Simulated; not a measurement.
A relaxation computed with an electronic-structure code, from input to last step.

```yaml
crystal:
  lattice:
    - [11.503, 0.0, 0.0]
    - [0.0, 4.369, 0.0]
    - [0.0, 0.0, 3.557]
  atoms:
    - { symbol: V, position: [0.148, 0.097, 0.0] }
    - { symbol: V, position: [0.352, 0.903, 0.5] }
    - { symbol: V, position: [0.852, 0.097, 0.0] }
    - { symbol: V, position: [0.648, 0.903, 0.5] }
    - { symbol: O, position: [0.0, 0.08, 0.89] }
    - { symbol: O, position: [0.5, 0.92, 0.39] }
    - { symbol: O, position: [0.148, 0.45, 0.92] }
    - { symbol: O, position: [0.352, 0.55, 0.42] }
    - { symbol: O, position: [0.852, 0.45, 0.92] }
    - { symbol: O, position: [0.648, 0.55, 0.42] }
    - { symbol: O, position: [0.2, 0.03, 0.46] }
    - { symbol: O, position: [0.3, 0.97, 0.96] }
    - { symbol: O, position: [0.8, 0.03, 0.46] }
    - { symbol: O, position: [0.7, 0.97, 0.96] }
basis:
  ecutwfc: 420
kpoints:
  mp_grid: { grid: [4, 6, 8] }
hamiltonian:
  xc: pbe
  dispersion: d3bj
  hubbard: { sites: [{ species: V, l: d, u_eff: 3.25 }] }
scf:
  occupations: { method: gaussian, width: 0.02 }
output:
  forces: true
  stress: true
  eigenvalues: true
relax:
  adjacent_minimum: "off"
  f_tol: 0.01
  max_steps: 40
```

```bash
dft run input.yaml --threads 4 --pin off --max-ram 10240MiB --backend cpu --events-out ev --progress --plain --runs-dir out
```

Method: DFT PBE+U+D3(BJ), scalar-relativistic, plane waves, PAW.

Of 7 frames 7 are shown, positions in Å and forces in eV/Å; the SCF threshold varies from step to step.

```xyz
14
Lattice="11.5030 0.0000 0.0000 0.0000 4.3690 0.0000 0.0000 0.0000 3.5570" Properties=species:S:1:pos:R:3:forces:R:3 pbc="T T T" step=1 free_energy_over_end_meV_per_atom=296.89
V     1.7024    0.4238    0.0000   -0.7739    0.8947   -2.1573
V     4.0491    3.9452    1.7785    0.7739   -0.8947   -2.1573
V     9.8006    0.4238    0.0000    0.7739    0.8947   -2.1573
V     7.4539    3.9452    1.7785   -0.7739   -0.8947   -2.1573
O     0.0000    0.3495    3.1657    0.0000   -3.1647    0.3101
O     5.7515    4.0195    1.3872    0.0000    3.1647    0.3101
O     1.7024    1.9661    3.2724    0.7044    2.1851    0.8192
O     4.0491    2.4030    1.4939   -0.7044   -2.1851    0.8192
O     9.8006    1.9661    3.2724   -0.7044    2.1851    0.8192
O     7.4539    2.4030    1.4939    0.7044   -2.1851    0.8192
O     2.3006    0.1311    1.6362   -3.4660    0.3642    1.1830
O     3.4509    4.2379    3.4147    3.4660   -0.3642    1.1830
O     9.2024    0.1311    1.6362    3.4660    0.3642    1.1830
O     8.0521    4.2379    3.4147   -3.4660   -0.3642    1.1830
14
Lattice="11.5030 0.0000 0.0000 0.0000 4.3690 0.0000 0.0000 0.0000 3.5570" Properties=species:S:1:pos:R:3:forces:R:3 pbc="T T T" step=2 free_energy_over_end_meV_per_atom=126.06
V     1.7272    0.5198   -0.0595   -0.6156    1.4053   -1.7304
V     4.0243    3.8492    1.7190    0.6156   -1.4053   -1.7304
V     9.7758    0.5198   -0.0595    0.6156    1.4053   -1.7304
V     7.4787    3.8492    1.7190   -0.6156   -1.4053   -1.7304
O     0.0000    0.3641    3.1304    0.0000   -1.7660    0.5687
O     5.7515    4.0049    1.3519    0.0000    1.7660    0.5687
O     1.7707    2.1111    3.3829    0.1553    0.0392    0.4359
O     3.9808    2.2579    1.6044   -0.1553   -0.0392    0.4359
O     9.7323    2.1111    3.3829   -0.1553    0.0392    0.4359
O     7.5222    2.2579    1.6044    0.1553   -0.0392    0.4359
O     2.2326    0.1110    1.6029   -2.1981    0.1448    1.0105
O     3.5189    4.2580    3.3814    2.1981   -0.1448    1.0105
O     9.2704    0.1110    1.6029    2.1981    0.1448    1.0105
O     7.9841    4.2580    3.3814   -2.1981   -0.1448    1.0105
14
Lattice="11.5030 0.0000 0.0000 0.0000 4.3690 0.0000 0.0000 0.0000 3.5570" Properties=species:S:1:pos:R:3:forces:R:3 pbc="T T T" step=3 free_energy_over_end_meV_per_atom=27.43
V     1.7317    0.5492   -0.1441   -0.6641    1.0564   -0.4009
V     4.0198    3.8198    1.6344    0.6641   -1.0564   -0.4009
V     9.7713    0.5492   -0.1441    0.6641    1.0564   -0.4009
V     7.4832    3.8198    1.6344   -0.6641   -1.0564   -0.4009
O     0.0000    0.1696    3.1266    0.0000   -0.2680    0.7846
O     5.7515    4.1994    1.3481    0.0000    0.2680    0.7846
O     1.7004    2.1578    3.4918    0.1234   -1.0589   -0.2292
O     4.0511    2.2112    1.7133   -0.1234    1.0589   -0.2292
O     9.8026    2.1578    3.4918   -0.1234   -1.0589   -0.2292
O     7.4519    2.2112    1.7133    0.1234    1.0589   -0.2292
O     2.0910    0.0408    1.5805   -0.0354   -0.0251    0.2377
O     3.6605    4.3282    3.3590    0.0354    0.0251    0.2377
O     9.4120    0.0408    1.5805    0.0354   -0.0251    0.2377
O     7.8425    4.3282    3.3590   -0.0354    0.0251    0.2377
14
Lattice="11.5030 0.0000 0.0000 0.0000 4.3690 0.0000 0.0000 0.0000 3.5570" Properties=species:S:1:pos:R:3:forces:R:3 pbc="T T T" step=4 free_energy_over_end_meV_per_atom=4.62
V     1.7010    0.5258   -0.1634    0.3600   -0.5482   -0.1509
V     4.0505    3.8432    1.6151   -0.3600    0.5482   -0.1509
V     9.8020    0.5258   -0.1634   -0.3600   -0.5482   -0.1509
V     7.4525    3.8432    1.6151    0.3600    0.5482   -0.1509
O     0.0000    0.0365    3.2759    0.0000   -0.1016    0.2540
O     5.7515    4.3325    1.4974    0.0000    0.1016    0.2540
O     1.6637    2.1012    3.4248    0.0021    0.4610   -0.0756
O     4.0878    2.2678    1.6463   -0.0021   -0.4610   -0.0756
O     9.8393    2.1012    3.4248   -0.0021    0.4610   -0.0756
O     7.4152    2.2678    1.6463    0.0021   -0.4610   -0.0756
O     2.0951    0.0409    1.5921   -0.1028    0.0047    0.0999
O     3.6564    4.3281    3.3706    0.1028   -0.0047    0.0999
O     9.4079    0.0409    1.5921    0.1028    0.0047    0.0999
O     7.8466    4.3281    3.3706   -0.1028   -0.0047    0.0999
14
Lattice="11.5030 0.0000 0.0000 0.0000 4.3690 0.0000 0.0000 0.0000 3.5570" Properties=species:S:1:pos:R:3:forces:R:3 pbc="T T T" step=5 free_energy_over_end_meV_per_atom=0.13
V     1.7108    0.5127   -0.1772   -0.0424   -0.0329   -0.0106
V     4.0407    3.8563    1.6013    0.0424    0.0329   -0.0106
V     9.7922    0.5127   -0.1772    0.0424   -0.0329   -0.0106
V     7.4623    3.8563    1.6013   -0.0424    0.0329   -0.0106
O     0.0000    0.0146    3.3758    0.0000    0.0552    0.0079
O     5.7515    4.3544    1.5973    0.0000   -0.0552    0.0079
O     1.6705    2.0985    3.3810    0.0199   -0.0548   -0.0037
O     4.0810    2.2705    1.6025   -0.0199    0.0548   -0.0037
O     9.8325    2.0985    3.3810   -0.0199   -0.0548   -0.0037
O     7.4220    2.2705    1.6025    0.0199    0.0548   -0.0037
O     2.0844    0.0262    1.5998    0.0076    0.0050    0.0113
O     3.6671    4.3428    3.3783   -0.0076   -0.0050    0.0113
O     9.4186    0.0262    1.5998   -0.0076    0.0050    0.0113
O     7.8359    4.3428    3.3783    0.0076   -0.0050    0.0113
14
Lattice="11.5030 0.0000 0.0000 0.0000 4.3690 0.0000 0.0000 0.0000 3.5570" Properties=species:S:1:pos:R:3:forces:R:3 pbc="T T T" step=6 free_energy_over_end_meV_per_atom=0.01
V     1.7106    0.5017   -0.1779   -0.0207    0.0068    0.0006
V     4.0409    3.8673    1.6006    0.0207   -0.0068    0.0006
V     9.7924    0.5017   -0.1779    0.0207    0.0068    0.0006
V     7.4621    3.8673    1.6006   -0.0207   -0.0068    0.0006
O     0.0000    0.0115    3.3790    0.0000   -0.0164    0.0004
O     5.7515    4.3575    1.6005    0.0000    0.0164    0.0004
O     1.6730    2.0865    3.3792    0.0092    0.0135   -0.0003
O     4.0785    2.2825    1.6007   -0.0092   -0.0135   -0.0003
O     9.8300    2.0865    3.3792   -0.0092    0.0135   -0.0003
O     7.4245    2.2825    1.6007    0.0092   -0.0135   -0.0003
O     2.0833    0.0186    1.6007   -0.0038   -0.0043   -0.0005
O     3.6682    4.3504    3.3792    0.0038    0.0043   -0.0005
O     9.4197    0.0186    1.6007    0.0038   -0.0043   -0.0005
O     7.8348    4.3504    3.3792   -0.0038    0.0043   -0.0005
14
Lattice="11.5030 0.0000 0.0000 0.0000 4.3690 0.0000 0.0000 0.0000 3.5570" Properties=species:S:1:pos:R:3:forces:R:3 pbc="T T T" step=7 free_energy_over_end_meV_per_atom=0.00
V     1.7101    0.5031   -0.1779    0.0040    0.0045    0.0004
V     4.0414    3.8659    1.6006   -0.0040   -0.0045    0.0004
V     9.7929    0.5031   -0.1779   -0.0040    0.0045    0.0004
V     7.4616    3.8659    1.6006    0.0040   -0.0045    0.0004
O     0.0000    0.0112    3.3791    0.0000   -0.0021    0.0000
O     5.7515    4.3578    1.6006    0.0000    0.0021    0.0000
O     1.6745    2.0882    3.3792    0.0003   -0.0034   -0.0001
O     4.0770    2.2808    1.6007   -0.0003    0.0034   -0.0001
O     9.8285    2.0882    3.3792   -0.0003   -0.0034   -0.0001
O     7.4260    2.2808    1.6007    0.0003    0.0034   -0.0001
O     2.0830    0.0190    1.6007    0.0007   -0.0005   -0.0003
O     3.6685    4.3500    3.3792   -0.0007    0.0005   -0.0003
O     9.4200    0.0190    1.6007   -0.0007   -0.0005   -0.0003
O     7.8345    4.3500    3.3792    0.0007    0.0005   -0.0003
```

It took 5.5 min on 4 threads of Intel(R) Xeon(R) Processor @ 2.50GHz (Skylake/Cascade Lake) (shared host), peak memory 1.2 GiB.